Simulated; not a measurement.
## AgI: the effect of functional

The system is AgI.

```
I Ag
1.0
     0.00000    3.17043    3.17043
     3.17043    0.00000    3.17043
     3.17043    3.17043    0.00000
I Ag
1 1
Direct
  0.75000 0.75000 0.75000
  0.00000 0.00000 0.00000
```

Measurements of this composition are mostly on another form, of space group No. 229.

The cell isn't the ideal one: volume scaled by 0.94.

Alike in all runs:

```yaml
Program: an electronic-structure code
Task: single point
Potentials_or_basis: built-in PAW
k_mesh: 7 × 7 × 7
Occupations: fermi-dirac, width 0.05 eV
Spin: no spin polarisation
```

Q: One run gave: gap on the mesh 1.83 eV; pressure 4.3 GPa. Which functional did it use?
A. r2SCAN
B. PBEsol
C. LDA

A: A.

```csv
functional,cutoff,gap on the mesh (eV),pressure (GPa)
LDA,420 eV (not typed: the program's choice for these potentials),1.06,0.1
PBEsol,420 eV (not typed: the program's choice for these potentials),1.19,2.0
r2SCAN,500 eV (not typed: the program's choice for these potentials),1.83,4.3
```

Caveats: odd divisions of the mesh miss points on the zone boundary, where band edges often lie, so the gap on the mesh can be too wide; spin-orbit coupling is left out, which moves the levels of the heavy elements; the PAW data sets come from PBE, with cores solved anew for the run's functional, which leaves a small shift of forces and pressure.

Runs at the PBE level aren't shown here.

Wall-clock times with 2 atoms in the input: PBEsol single point, 4.7 s; LDA single point, 5.1 s; r2SCAN single point, 14 s. They ran on 2 threads of Intel Xeon at 2.5 GHz (Skylake/Cascade Lake). Launch command: `dft run input.yaml --threads 2 --pin off --max-ram 5632MiB --backend cpu --events-out ev --progress --plain --runs-dir out`. Each time covers all that its run computed. The hosts were shared, and the program was a development build.
